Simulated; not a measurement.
# NiO2 (R-3m): relaxation of cell and atoms with RPBE+D4

Aim: the relaxation of cell and atoms of NiO2 with RPBE+D4.

All numbers are computed with an electronic-structure code; they aren't measurements. Logs are shortened: lines on timing, memory, paths and dates and some standing lists are left out, and cuts for length are marked.

### 1 The structure

It takes space group R-3m (No. 166, trigonal). The conventional cell has a = 2.804 Å, b = 2.804 Å, c = 20.923 Å, α = 90.00°, β = 90.00°, γ = 120.00°. Ni (site symmetry -3m) is surrounded by 6 O at 1.88 Å. O (site symmetry 3m) has 3 Ni at 1.88 Å as nearest neighbours.

The cell comes from a database or a generator and needn't be the stable form of this composition.

### 2 Relaxation of cell and atoms, RPBE+D4, collinear spin, ferromagnetic start

File input.yaml:

```yaml
crystal:
  lattice:
    - [1.4021288975, 0.8095194964, 6.9742947559]
    - [-1.4021288975, 0.8095194964, 6.9742947559]
    - [0.0, -1.6190389928, 6.9742947559]
  atoms:
    - { symbol: Ni, position: [0.0, 0.0, 0.0], spin: 1.0 }
    - { symbol: O, position: [0.378789, 0.378789, 0.378789] }
    - { symbol: O, position: [0.621211, 0.621211, 0.621211] }
hamiltonian:
  xc: rpbe
  pseudopotentials: { kind: paw }
  dispersion: d4
magnetization:
  spin_polarized: true
kpoints:
  mp_grid: { grid: [11, 11, 11] }
scf:
  occupations: { method: fermi_dirac, width: 0.05 }
output:
  forces: true
  stress: true
  eigenvalues: true
relax:
  f_tol: 0.01
  max_steps: 40
  cell: { stress_tol: 0.05 }
```

Potentials or basis: built-in PAW.

The run is started by

```
$ dft run input.yaml --threads 2 --pin off --max-ram 5632MiB --backend cpu --events-out ev --progress --plain --runs-dir out
```

The program printed:

```text
Warning: RAYON_NUM_THREADS=2 ignored (pool sized by the plan → 2); use --threads N
basis.fft_grid_basis auto: the FFT boxes are laid along the combinations [[1, 0, -1], [0, 1, -1], [0, 0, 1]] of the cell's own vectors, 2.804, 2.804 and 7.160 Å long. The dense box has 20×20×48 points. Along the cell's own vectors, as sized, it would have 48×48×48, 5.76 times as many. Of the 12 symmetry operations that the crystal satisfies within crystal.symmetry.tolerance (time reversal apart; of a slab, those that keep its plane) the dense box along the cell's own vectors carries 12, and the one as laid loses 8 of those. basis.fft_grid_basis: typed keeps the cell's own vectors: state it where this run's energies or levels are differenced outside the engine with another run's, or held beside a run that keeps those vectors.
Engine: dft, x86_64-unknown-linux-gnu
Pseudopotentials: kind: paw
Pseudopotential: Ni, paw, valence charge 18, recommended cutoff 420 eV (normal), Ni.paw
Pseudopotential: O, paw, valence charge 6, recommended cutoff 420 eV (normal), O.paw
Functional definition: RPBE
  parameter kappa = 0.804
  parameter beta = 0.06672455060314922
  exchange = rpbe_x(kappa = kappa, mu = beta*pi^2/3)
  correlation = pbe_c(beta = beta)
Crystal: 3 atoms, lattice volume = 47.497 Å³
Basis set: ecut = 420 eV, 941 PW (Γ), FFT grids on a1−a3, a2−a3, a3, exchange–correlation on 40×40×96 points (8 copies of the dense FFT grid, shifted against one another)
Bands: 20, of which v1, the nominal top of the filled ones, is band 15 counted from 1 (14 counted from 0)
Symmetry: 12 space group operations
Space group: R-3m (ITA 166), of the structure as read, at distance tolerance 3.6e-5 Å
Magnetic group: BNS 166.97 (UNI 1327), of the structure as read, at distance tolerance 3.6e-5 Å
k-points: 146 of 1331
Non-local potential: Ni, projectors of the file, l = 0: 3, l = 1: 2, l = 2: 3, l = 3: 1
Non-local potential: O, projectors of the file, l = 0: 2, l = 1: 2, l = 2: 1
PAW form: soft (Blöchl's): semilocal exchange-correlation on the pseudo side does not see the compensation charge
PAW frozen core: Ni, regenerated for the run's functional, and the local potential with it (the file was generated under x = pbe(κ = 0.804, μ = 0.2195149727645171), c = pbe(β = 0.06672455060314922))
PAW frozen core: O, regenerated for the run's functional, and the local potential with it (the file was generated under x = pbe(κ = 0.804, μ = 0.2195149727645171), c = pbe(β = 0.06672455060314922))
PAW one-centre angular grid: Ni, 590 points (default); XC on 64 Gauss nodes
PAW one-centre angular grid: O, 110 points (default); XC on 64 Gauss nodes
Initial density: superposition of atomic densities (chi_scale 0.1, normalization cell, long waves kept (reshape's long-wave potential 0.55 eV rms))
Starting moments: Σ|m| = 1 μB on 1 of 3 sites
Initial wavefunctions: pseudopotential atomic-orbital guess
Functional: x = rpbe, c = pbe(β = 0.06672455060314922)
SCF iter   1: F=—  HF=-6980.037139 eV  |F-HF|=—  |Δ(HF+E_count)|=         —  Δρ=1.16e-1 (↑5.03e-2 ↓1.16e-1)  dr2=9.02e0  dr2_m=8.64e-1  M=0.002 μB ∫|m|=0.634 μB  β_m=0.30  ethr=3.10e-3  ⟨swp⟩=6.2  Hψ=29013  notcnv=0
Mixer restart at iter 1: flushing history
preconditioner: auto → none  [insulator: Δε(μ)=0.442 eV  Ē_g=13.784 eV  σ=0.050 eV  W_gap=0.97  n_scr=4 (ndim 8)  ℏωp=25.3 eV  f_vac=0.405  D(μ)=0.04/eV (n_scr^D=0)  ε∞_Penn≈4.4]
SCF iter   2: F=—  HF=-6982.097691 eV  |F-HF|=—  |Δ(HF+E_count)|=    2.06e0  Δρ=9.39e-2 (↑9.39e-2 ↓4.81e-2)  dr2=4.02e0  dr2_m=6.26e-1  M=0.011 μB ∫|m|=0.471 μB  β_m=0.26  ethr=3.10e-3  ⟨swp⟩=3.7  Hψ=16414  notcnv=0  defer=102
SCF iter   3: F=—  HF=-6980.853557 eV  |F-HF|=—  |Δ(HF+E_count)|=    1.24e0  Δρ=4.41e-2 (↑3.40e-2 ↓4.41e-2)  dr2=3.01e-1  dr2_m=4.34e-1  M=0.000 μB ∫|m|=0.487 μB  β_m=0.23  ethr=3.10e-3  ⟨swp⟩=3.4  Hψ=13604  notcnv=0  defer=66
SCF iter   4: F=—  HF=-6981.196026 eV  |F-HF|=—  |Δ(HF+E_count)|=   3.42e-1  Δρ=2.59e-2 (↑2.25e-2 ↓2.59e-2)  dr2=7.46e-2  dr2_m=1.90e-1  M=0.000 μB ∫|m|=0.368 μB  β_m=0.46  ethr=1.00e-3  ⟨swp⟩=2.2  Hψ=9345  notcnv=0  defer=63
SCF iter   5: F=—  HF=-6981.426693 eV  |F-HF|=—  |Δ(HF+E_count)|=         —  Δρ=7.91e-3 (↑7.91e-3 ↓7.24e-3)  dr2=1.46e-3  dr2_m=2.35e-2  M=-0.000 μB ∫|m|=0.114 μB  β_m=0.46  ethr=2.49e-4  ⟨swp⟩=4.0  Hψ=13240  notcnv=0  defer=57
Mixer restart at iter 5: flushing history
SCF iter   6: F=—  HF=-6981.427857 eV  |F-HF|=—  |Δ(HF+E_count)|=   1.16e-3  Δρ=6.53e-3 (↑4.33e-3 ↓6.53e-3)  dr2=1.62e-3  dr2_m=1.25e-2  M=-0.000 μB ∫|m|=0.083 μB  β_m=0.73  ethr=4.85e-6  ⟨swp⟩=2.4  Hψ=11042  notcnv=0  defer=23
[... 314 lines left out ...]
preconditioner: auto → none  [insulator: Δε(μ)=0.985 eV  Ē_g=14.210 eV  σ=0.050 eV  W_gap=1.00  n_scr=10 (ndim 8)  ℏωp=30.4 eV  f_vac=0.227  D(μ)=0.00/eV (n_scr^D=0)  ε∞_Penn≈5.6]
SCF iter   2: F=—  HF=-6981.530503 eV  |F-HF|=—  |Δ(HF+E_count)|=   3.52e-7  Δρ=1.00e-5 (↑1.00e-5 ↓9.88e-6)  dr2=6.82e-8  dr2_m=2.37e-12  M=-0.000 μB ∫|m|=0.000 μB  β_m=0.44  ethr=2.74e-10  ⟨swp⟩=2.4  Hψ=10334  notcnv=0
SCF iter   3: F=—  HF=-6981.530503 eV  |F-HF|=—  |Δ(HF+E_count)|=   4.50e-9  Δρ=6.37e-6 (↑6.30e-6 ↓6.37e-6)  dr2=1.30e-8  dr2_m=1.56e-12  M=-0.000 μB ∫|m|=0.000 μB  β_m=0.43  ethr=2.27e-10  ⟨swp⟩=2.3  Hψ=8730  notcnv=0
SCF iter   4: F=—  HF=-6981.530503 eV  |F-HF|=—  |Δ(HF+E_count)|=   1.22e-8  Δρ=2.78e-6 (↑2.78e-6 ↓2.78e-6)  dr2=1.29e-9  dr2_m=7.67e-13  M=-0.000 μB ∫|m|=0.000 μB  β_m=0.42  ethr=4.33e-11  ⟨swp⟩=2.1  Hψ=8115  notcnv=0
SCF iter   5: F=—  HF=-6981.530503 eV  |F-HF|=—  |Δ(HF+E_count)|=   2.20e-9  Δρ=8.90e-7 (↑8.88e-7 ↓8.90e-7)  dr2=1.38e-10  dr2_m=2.77e-13  M=-0.000 μB ∫|m|=0.000 μB  β_m=0.60  ethr=4.29e-12  ⟨swp⟩=2.0  Hψ=9000  notcnv=0
SCF iter   6: F=—  HF=-6981.530503 eV  |F-HF|=—  |Δ(HF+E_count)|=  5.93e-10  Δρ=1.84e-7 (↑1.84e-7 ↓1.71e-7)  dr2=1.08e-11  dr2_m=5.78e-14  M=-0.000 μB ∫|m|=0.000 μB  β_m=0.60  ethr=1.00e-12  ⟨swp⟩=2.0  Hψ=8901  notcnv=0
SCF iter   7: F=—  HF=-6981.530503 eV  |F-HF|=—  |Δ(HF+E_count)|=  2.82e-11  Δρ=5.34e-8 (↑5.34e-8 ↓4.00e-8)  dr2=1.86e-12  dr2_m=1.63e-14  M=-0.000 μB ∫|m|=0.000 μB  β_m=0.78  ethr=1.00e-12  ⟨swp⟩=1.0  Hψ=5840  notcnv=0
SCF iter   8: F=-6981.530503 eV  HF=-6981.530503 eV  |F-HF|=1.00e-11  |Δ(HF+E_count)|=  7.28e-12  Δρ=1.09e-7 (↑1.09e-7 ↓1.05e-7)  dr2=1.21e-11  dr2_m=1.56e-15  M=0.000 μB ∫|m|=0.000 μB  ethr=1.00e-12  ⟨swp⟩=4.3  Hψ=23992  notcnv=0
the starting moments were not kept: the SCF closed with an absolute magnetisation of 4.8e-8 μB, where they sum to 1 μB in size (1 site). That is at most 0.1 of that sum. Measured as dr2_m measures the in/out step, that magnetisation stands 1.9e-15 eV from none, at or under the dr2_threshold of 3.0e-11 eV: it is no larger than a step whose dr2_m would equal this threshold.
SCF 19 converged in 8 iterations: F = -6981.530503 eV  dr2 = 1.21e-11
relax step  19: F+E_penalty+E_count = -6981.53050270 eV  Δ(F+E_penalty+E_count) = +6.008e-4 eV  max|allowed force component| = 2.405e-4 eV/Å  Δτ_max = 0.0000 Å  P = -0.014 GPa  Ω = 32.767 Å³  stress off target by 3.47e-2 GPa  SCF on the basis re-selected at this cell (its energy is not comparable with the rows above)  (8 SCF iters)
basis re-selected at this cell: Δ(F+E_penalty+E_count) = +6.008e-4 eV, ΔP = -0.013 GPa vs the last step (what re-selecting the basis moved, of the pressure what is left beyond the Pulay correction that the steps carried, after the strain that the cell walked since its last selection, with what the two solves' SCF thresholds leave and, on support functions, any second-order correction that the steps lacked; it is no measure of the basis error at this ecutwfc). This SCF's stress stands 3.47e-2 GPa from its target on what of the cell is left free (relax.cell.stress_tol is 5.00e-2 GPa) and its largest allowed force component is 2.40e-4 eV/Å (relax.f_tol is 1.00e-2 eV/Å): within both
SCF converged after 8 iterations
Magnetization: 0.0000 μB (15.0000 up, 15.0000 down)
Absolute magnetization: 0.0000 μB (∫|ρ↑−ρ↓|, with the PAW one-centre terms)
Spin contamination: 0.0000 ħ² per cell (⟨S²⟩ above its minimum at these occupations)
Per-site moments (μB) at R_I (Å): [(2.1422701051878594e-8, 0.7777291724779595), (-1.1391830084167453e-8, 0.7777291724779595), (-1.1391830036059363e-8, 0.7777291724779596)]
Free energy (F): -6981.530503 eV
Harris-Foulkes:  -6981.530503 eV  (|F-HF|=1.00e-11)
Internal energy: -6981.530499 eV  (E = F + TS)
E sigma→0 (E₀):  -6981.530501 eV
Entropy (-TS):   -0.000003 eV (-0.001 meV/atom)
Fermi energy:    7.315369 eV
--- Per-component energies (eV) ---
  E_band       = -516.923611
  E_kinetic    = 623.654031
  E_local      = -6265.703603  (includes V_loc(G=0)·N_el)
  E_nonlocal   = 720.389772
  E_hartree    = 2637.607714
  E_xc         = -231.794972
  E_vxc        = -296.076260  (∫ρ·V_xc dr)
  E_paw        = -1942.323556  (= ΣΔE_a)
  E_vpaw       = -574.408065  (= ΣTr[D̂ρ^β])
  E_aug_tail   = 0.004812  (compensation charges beyond the density's cutoff)
  E_ewald      = -2522.037962
  E_disp       = -1.240589  (pairwise vdW)
  E_core_change = -0.086148  (= ΣΔE_core)
  E_smearing   = -0.000003  (= −TS)
  E_closure    = -0.000000  (closes the sum)
  Σ components = -6981.530503   (vs F -6981.530503, Δ=0.00e0)
--- Forces (eV/Å), atoms counted from 1 ---
  atom   1  Ni    -0.00000000    -0.00000000    -0.00000000
  atom   2  O     -0.00000000    -0.00000000     0.00024047
  atom   3  O      0.00000000     0.00000000    -0.00024047
  max |Σ_I F_I| component: 2.11e-30 eV/Å
--- Stress (GPa, compression-positive) ---
       -0.003201      -0.000000      -0.000000
       -0.000000      -0.003201      -0.000000
       -0.000000      -0.000000      -0.034726
  P = ⅓ Tr σ = -0.0137 GPa (-0.137 kbar)
--- Band table (eV; the first three rows and the last of 292) ---
  k-point 0 ↑: bands = ["-97.5018", "-57.8535", "-57.8535", "-57.5803", "-12.7229", "-10.4002", "1.1831", "1.4823", "1.4823", "4.7353", "4.7353", "5.7087", "5.7087", "6.1017", "6.3756", "9.0377", "9.0377", "14.4678", "18.1553", "21.3791"]
  k-point 1 ↑: bands = ["-97.5015", "-57.8571", "-57.8544", "-57.5798", "-12.6196", "-10.4078", "1.3014", "1.4412", "1.5483", "4.3941", "4.5117", "5.5399", "5.8661", "6.2180", "6.4614", "8.7913", "8.9757", "14.8584", "18.5500", "21.3837"]
  k-point 2 ↑: bands = ["-97.5007", "-57.8667", "-57.8567", "-57.5784", "-12.3281", "-10.4329", "1.3657", "1.6247", "1.7254", "3.5043", "4.1356", "5.3891", "6.0269", "6.3536", "6.4922", "8.2910", "8.8538", "15.8300", "19.4918", "21.4104"]
  k-point 145 ↓: bands = ["-97.5015", "-57.8571", "-57.8544", "-57.5798", "-12.5286", "-10.5623", "1.3780", "1.5327", "1.9137", "4.4052", "4.5234", "5.1440", "5.6028", "5.9121", "6.7915", "8.7202", "8.9313", "16.7040", "16.8935", "21.0067"]
--- Relaxed structure (16 steps of the walk, 15 accepted, 3 SCFs on fresh bases) ---
  F+E_penalty+E_count = -6981.53050270 eV   max|allowed force component| = 2.405e-4 eV/Å   (the final SCF, on the basis selected at the relaxed cell)
  cell:  # Å, volume = 32.7674 Å³
    - [1.4105656390485395, 0.8143904514143095, 4.7540580659958716]
    - [-1.4105656390485395, 0.8143904514143095, 4.7540580659958716]
    - [3.085685163345351e-33, -1.6287809028286204, 4.7540580659958716]
  atoms:
    - { symbol: Ni, position: [6.3564595009909225e-19, 6.356459500990926e-19, 6.356459500990934e-19] }
    - { symbol: O, position: [0.39991803960640787, 0.39991803960640787, 0.3999180396064078] }
    - { symbol: O, position: [0.6000819603935921, 0.6000819603935921, 0.6000819603935922] }
```

Wall time 2.7 min (2 threads of AMD EPYC 7R43 (Zen 3), shared host); peak memory 0.61 GiB.

Results:

```
Free energy                            : -6981.5305 eV
Relaxed volume                         : 10.92 Å³/atom
Relaxed cell                           : a = 5.025 Å, b = 5.025 Å, c = 5.025 Å, α = 32.60°, β = 32.60°, γ = 32.60°
Space group after relaxing (to 0.05 Å) : R-3m (No. 166)
Energy gained by relaxing              : 33.7 meV/atom
Ionic steps                            : 18
Pressure after relaxing                : 0.0 GPa
Band gap on the k mesh                 : 0.98 eV, indirect (least direct gap 1.21 eV)
Net moment                             : 0.00 μB per cell
Absolute moment                        : 0.00 μB per cell
```

The path:
| step | energy change (eV) | largest force (eV/Å) | volume (Å³) |
| --- | --- | --- | --- |
| 1 | 0.0000 | 0.1613 | 47.50 |
| 2 | -0.0045 | 0.1067 | 47.33 |
| 3 | -0.0108 | 0.0124 | 46.47 |
| 4 | -0.0166 | 0.0164 | 45.33 |
| 5 | -0.0298 | 0.0302 | 42.96 |
| 6 | -0.0457 | 0.1382 | 40.51 |
| 7 | -0.0639 | 0.2603 | 38.06 |
| 8 | -0.0877 | 0.2169 | 35.40 |
| 9 | -0.1036 | 0.3412 | 33.31 |
| 10 | -0.1091 | 0.0053 | 33.55 |
| 11 | -0.1097 | 0.0012 | 33.43 |
| 12 | -0.0996 | 0.0010 | 33.43 |
| 13 | -0.1041 | 0.0094 | 32.54 |
| 14 | -0.1035 | 0.0012 | 32.81 |
| 15 | -0.1032 | 0.0005 | 32.89 |
| 16 | -0.1010 | 0.0005 | 32.89 |
| 17 | -0.1017 | 0.0003 | 32.77 |
| 18 | -0.1011 | 0.0002 | 32.77 |

Final structure:
```cif
data_structure
_symmetry_space_group_name_H-M 'P 1'
_symmetry_Int_Tables_number 1
_cell_length_a 5.0253
_cell_length_b 5.0253
_cell_length_c 5.0253
_cell_angle_alpha 32.603
_cell_angle_beta 32.603
_cell_angle_gamma 32.603
_cell_volume 32.77
loop_
_atom_site_label
_atom_site_type_symbol
_atom_site_fract_x
_atom_site_fract_y
_atom_site_fract_z
_atom_site_occupancy
Ni1 Ni 0.00000 0.00000 0.00000 1
O1 O 0.39992 0.39992 0.39992 1
O2 O 0.60008 0.60008 0.60008 1
```

Caveat: the volume moved by over 15 %; odd divisions of the mesh miss points on the zone boundary, where band edges often lie, so the gap on the mesh can be too wide; the plane-wave basis is chosen anew once the cell has moved, so the energies of steps on either side of that aren't comparable; the pressure holds a Pulay correction of +0.7 GPa for the finite cutoff; the PAW data sets come from PBE, with cores solved anew for the run's functional, which leaves a small shift of forces and pressure; the starting moments weren't kept.
